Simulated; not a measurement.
**TiSi: the effect of functional**

Crystal: TiSi.

```
CELL_PARAMETERS angstrom
1.77910 -2.07440 0.00000
1.77910 2.07440 0.00000
0.00000 0.00000 3.72628
ATOMIC_POSITIONS crystal
Ti 0.50000 0.50000 0.00000
Si 0.00000 0.00000 0.50000
```

The cell comes from a database or a generator and needn't be the stable form of this composition.

The cell isn't the ideal one: volume scaled by 0.94.

Alike in all runs:

| Property | Result |
| --- | --- |
| Program | unnamed code |
| Task | single point |
| Potentials or basis | all-electron LAPW, scalar-relativistic |
| Basis error allowed | 0.001 eV/atom |
| k mesh | 10 × 10 × 7 |
| Occupations | fermi-dirac, width 0.05 eV |
| Spin | no spin polarisation |

```tsv
functional	cutoff	pressure (GPa)
LDA	249 eV (chosen from the basis error)	0.7
PBEsol	250 eV (chosen from the basis error)	4.8
r2SCAN	250 eV (chosen from the basis error)	?
```

Question: What does the run with functional r2SCAN give?

Answer: Pressure 7.6 GPa.

Runs at the PBE level aren't shown here.

Wall times with 2 atoms in the input: LDA single point, 10 s; PBEsol single point, 12 s; r2SCAN single point, 16 s. They ran on one thread of Intel Xeon Platinum 8488C (Sapphire Rapids). The times give a sense of scale, and aren't a controlled comparison. The hosts were shared with other jobs. The program was a development build.
